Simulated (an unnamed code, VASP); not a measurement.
TaN: VASP and the unnamed code over several settings

```
Ta N
1.0
     0.00000    2.16618    2.16618
     2.16618    0.00000    2.16618
     2.16618    2.16618    0.00000
Ta N
1 1
Cartesian
  2.1662 2.1662 2.1662
  0.0000 0.0000 0.0000
```

The cell comes from a database or a generator and needn't be the stable form of this composition.

Single points on this cell with VASP 6.6.1 and the unnamed code. Each row is one pair of runs. Alike in all rows: spin: off; k mesh: 10 × 10 × 10; smearing: fermi-dirac, width 0.05 eV.

```csv
level,"VASP's potentials, cutoff","unnamed code's potentials, cutoff","gap on the k mesh at the Fermi level (eV), VASP","gap on the k mesh at the Fermi level (eV), the unnamed code","pressure (GPa), VASP","pressure (GPa), the unnamed code"
LDA,"VASP PAW LDA potentials, release 64 (Ta_pv, N), 520 eV","unnamed-code PAW, 420 eV",none,none,6.3,4.1
PBE,"VASP PAW PBE potentials, release 64 (Ta_pv, N), 520 eV","unnamed-code PAW, 420 eV",none,none,22.7,21.7
r2SCAN,"VASP PAW PBE potentials, release 64 (Ta_pv, N), 520 eV","unnamed-code PAW, 500 eV",none,none,19.2,16.9
```

Pressure (GPa): the two programs differ by at most 2.28.

A gap of «none» marks a metal or a gap that the smearing closes.

Caveats: so large a pressure means that the cell lies far from this level's equilibrium, or that cutoff or potentials fall short (VASP); the potentials were made for another functional, which shifts forces and pressure (VASP); the pressure holds a Pulay correction of +0.6 GPa for the finite cutoff (unnamed code); the PAW data sets come from PBE, with cores solved anew for the run's functional, which leaves a small shift of forces and pressure (unnamed code); the pressure holds a Pulay correction of +0.5 GPa for the finite cutoff (unnamed code).

Wall times: LDA single point in the unnamed code, 0.92 s on 2 threads; PBE single point in the unnamed code, 1.1 s on 2 threads; r2SCAN single point in the unnamed code, 1.8 s on 2 threads. They ran on various AMD EPYC, Arm Neoverse and Intel Xeon processors. The hosts were shared, so the times are rough. The unnamed code was a development build.
